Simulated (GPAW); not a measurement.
# GaP (F-43m) in GPAW: settings compared, part 2 of 2

GPAW 26.7.0. Earlier steps stand in the parts before.

### 4 Relaxation of cell and atoms, PBEsol

Input file run.py:

```python
from ase.filters import FrechetCellFilter
from ase.io import read, write
from ase.optimize import BFGS
from gpaw import GPAW, PW, setup_paths

setup_paths.insert(0, '.')

atoms = read('GaP.xyz')

calc = GPAW(mode=PW(600),
            xc='PBEsol',
            kpts={'size': (8, 8, 8), 'gamma': True},
            occupations={'name': 'fermi-dirac', 'width': 0.05},
            nbands=11,
            convergence={'density': 1e-05, 'forces': 0.0001},
            maxiter=150,
            txt='gpaw.txt')
atoms.calc = calc
opt = BFGS(FrechetCellFilter(atoms), trajectory='relax.traj', logfile='-')
done = opt.run(fmax=0.01, steps=100)
calc.write('gs.gpw')
write('result.traj', atoms)
print('Converged:', done)
print('Cell:', atoms.cell.cellpar().round(4))
print('Volume:', round(atoms.get_volume(), 4))
print(atoms.get_scaled_positions().round(5))
```

Input file GaP.xyz:

```xyz
2
Lattice="0.0000000000 2.7252500000 2.7252500000 2.7252500000 0.0000000000 2.7252500000 2.7252500000 2.7252500000 0.0000000000" Properties=species:S:1:pos:R:3 pbc="T T T"
Ga     0.0000000000      0.0000000000      0.0000000000
P      4.0878750000      4.0878750000      4.0878750000
```

Potentials or basis: PAW data sets generated in the run's folder for this functional, pw.

Run with:

```console
> gpaw-setup -f PBEsol Ga P
> OMP_NUM_THREADS=1 python run.py
```

It converged, with:

```yaml
Free_energy: -9.8278 eV
Relaxed_volume: 20.58 Å³/atom
Relaxed_cell: a = 3.876 Å, b = 3.876 Å, c = 3.876 Å, α = 60.00°, β = 60.00°, γ = 60.00°
Space_group_after_relaxing_to_0.05_Å: F-43m (No. 216)
Energy_gained_by_relaxing: 1.7 meV/atom
Ionic_steps: 3
Pressure_after_relaxing: 0.0 GPa
Band_gap_on_the_k_mesh: 1.56 eV, indirect (least direct gap 1.67 eV)
```

The path:
```csv
step,energy change (eV),largest force (eV/Å),pressure (GPa),volume (Å³)
1,0.0000,0.0000,1.54,40.48
2,-0.0014,0.0000,1.15,40.65
3,-0.0034,0.0000,0.02,41.16
```

Final structure:
```cif
data_structure
_symmetry_space_group_name_H-M 'P 1'
_symmetry_Int_Tables_number 1
_cell_length_a 3.8757
_cell_length_b 3.8757
_cell_length_c 3.8757
_cell_angle_alpha 60.000
_cell_angle_beta 60.000
_cell_angle_gamma 60.000
_cell_volume 41.16
loop_
_atom_site_label
_atom_site_type_symbol
_atom_site_fract_x
_atom_site_fract_y
_atom_site_fract_z
_atom_site_occupancy
Ga1 Ga 0.00000 0.00000 0.00000 1
P1 P 0.75000 0.75000 0.75000 1
```

Levels at points of the mesh, in eV from the valence-band top:
| k point | band 2 | band 3 | band 4 | band 5 | band 6 | band 7 |
| --- | --- | --- | --- | --- | --- | --- |
| (0.00, 0.00, 0.00) | 0.00 | 0.00 | 0.00 | 1.67 | 3.87 | 3.87 |
| (0.50, 0.50, 0.00) | -6.69 | -2.64 | -2.64 | 1.56 | 1.76 | 10.45 |
| (0.50, 0.50, 0.50) | -6.56 | -1.10 | -1.10 | 1.58 | 4.68 | 4.68 |

Caveat: the data sets keep Ga 3d, Li 1s and Be 1s frozen, and some such compounds lay over 1.5 % in volume off other programs; the real-space grid changes only in steps as the cell moves. A k mesh can miss the band edges.

### 5 Relaxation of cell and atoms, RPBE

Input file run.py:

```python
from ase.filters import FrechetCellFilter
from ase.io import read, write
from ase.optimize import FIRE
from gpaw import GPAW, PW

atoms = read('POSCAR')

calc = GPAW(mode=PW(600),
            xc='RPBE',
            kpts={'size': (8, 8, 8), 'gamma': True},
            occupations={'name': 'fermi-dirac', 'width': 0.05},
            nbands=11,
            convergence={'density': 1e-05, 'forces': 0.0001},
            maxiter=150,
            txt='gpaw.txt')
atoms.calc = calc
opt = FIRE(FrechetCellFilter(atoms), trajectory='relax.traj', logfile='-')
done = opt.run(fmax=0.02, steps=40)
calc.write('gs.gpw')
write('result.traj', atoms)
print('Converged:', done)
print('Cell:', atoms.cell.cellpar().round(4))
print('Volume:', round(atoms.get_volume(), 4))
print(atoms.get_scaled_positions().round(5))
```

Input file POSCAR:

```
GaP
1.0
    0.0000000000      2.7252500000      2.7252500000
    2.7252500000      0.0000000000      2.7252500000
    2.7252500000      2.7252500000      0.0000000000
Ga P
1 1
Direct
    0.0000000000      0.0000000000      0.0000000000
    0.7500000000      0.7500000000      0.7500000000
```

Potentials or basis: the program's PAW data sets (release 1.2.1) made for this functional, pw.

Run with:

```console
> OMP_NUM_THREADS=1 python run.py
```

Results (log left out):

| Item | Value |
| --- | --- |
| Free energy | -8.4078 eV |
| Relaxed volume | 21.81 Å³/atom |
| Relaxed cell | a = 3.951 Å, b = 3.951 Å, c = 3.951 Å, α = 60.00°, β = 60.00°, γ = 60.00° |
| Space group after relaxing (to 0.05 Å) | F-43m (No. 216) |
| Energy gained by relaxing | 31.4 meV/atom |
| Ionic steps | 13 |
| Pressure after relaxing | 0.1 GPa |
| Band gap on the k mesh | 1.40 eV, direct |

The path:
| step | energy change (eV) | largest force (eV/Å) | pressure (GPa) | volume (Å³) |
| --- | --- | --- | --- | --- |
| 1 | 0.0000 | 0.0000 | 6.70 | 40.48 |
| 2 | -0.0196 | 0.0000 | 5.42 | 41.00 |
| 3 | -0.0456 | 0.0000 | 3.28 | 41.96 |
| 4 | -0.0615 | 0.0000 | 0.84 | 43.21 |
| 5 | -0.0590 | 0.0000 | -1.40 | 44.58 |
| 6 | -0.0592 | 0.0000 | -1.36 | 44.55 |
| 7 | -0.0598 | 0.0000 | -1.26 | 44.49 |
| 8 | -0.0604 | 0.0000 | -1.12 | 44.39 |
| 9 | -0.0612 | 0.0000 | -0.93 | 44.27 |
| 10 | -0.0619 | 0.0000 | -0.72 | 44.13 |
| 11 | -0.0625 | 0.0000 | -0.47 | 43.98 |
| 12 | -0.0628 | 0.0000 | -0.20 | 43.81 |
| 13 | -0.0628 | 0.0000 | 0.12 | 43.63 |

Final structure:
```
Ga P
1.0
     0.00000    2.79410    2.79410
     2.79410    0.00000    2.79410
     2.79410    2.79410    0.00000
Ga P
1 1
Direct
  0.00000 0.00000 0.00000
  0.75000 0.75000 0.75000
```

Levels at points of the mesh, in eV from the valence-band top:
```
           k point  band 1  band 2  band 3  band 4  band 5  band 6  band 7
(0.00, 0.00, 0.00)  -11.90    0.00    0.00    0.00    1.40    3.97    3.97
(0.50, 0.50, 0.00)   -9.41   -6.34   -2.40   -2.40    1.93    1.99   10.13
(0.50, 0.50, 0.50)  -10.19   -6.15   -1.00   -1.00    1.59    4.80    4.80
```

Caveat: the data sets keep Ga 3d, Li 1s and Be 1s frozen, and some such compounds lay over 1.5 % in volume off other programs; the real-space grid changes only in steps as the cell moves. Zero-point motion and thermal expansion aren't in these numbers.

### 6 Overview

| level | potentials or basis | optimizer | fmax | max steps | gap on the mesh (eV) | pressure (GPa) | relaxed volume (Å³/atom) |
| --- | --- | --- | --- | --- | --- | --- | --- |
| PBE | GPAW PAW data sets (gpaw-data 1.2.1), pw | LBFGS | 0.02 eV/Å | 100 | 1.47 | 0.0 | 21.30 |
| LDA | the program's PAW data sets (release 1.2.1) made for this functional, pw | BFGS | 0.05 eV/Å | 40 | 1.50 | 0.0 | 20.07 |
| PBEsol | PAW data sets generated in the run's folder for this functional, pw | BFGS | 0.01 eV/Å | 100 | 1.56 | 0.0 | 20.58 |
| RPBE | the program's PAW data sets (release 1.2.1) made for this functional, pw | FIRE | 0.02 eV/Å | 40 | 1.40 | 0.1 | 21.81 |

Alike in all rows: task relaxation of cell and atoms; no spin polarisation; cell relaxed; k mesh 8 × 8 × 8; cutoff (eV) 600; smearing fermi-dirac 0.05 eV.

Caveats: the data sets keep Ga 3d, Li 1s and Be 1s frozen, and some such compounds lay over 1.5 % in volume off other programs; the real-space grid changes only in steps as the cell moves.

Total energies depend on the potentials used, so only differences within one code and one set of settings carry meaning.
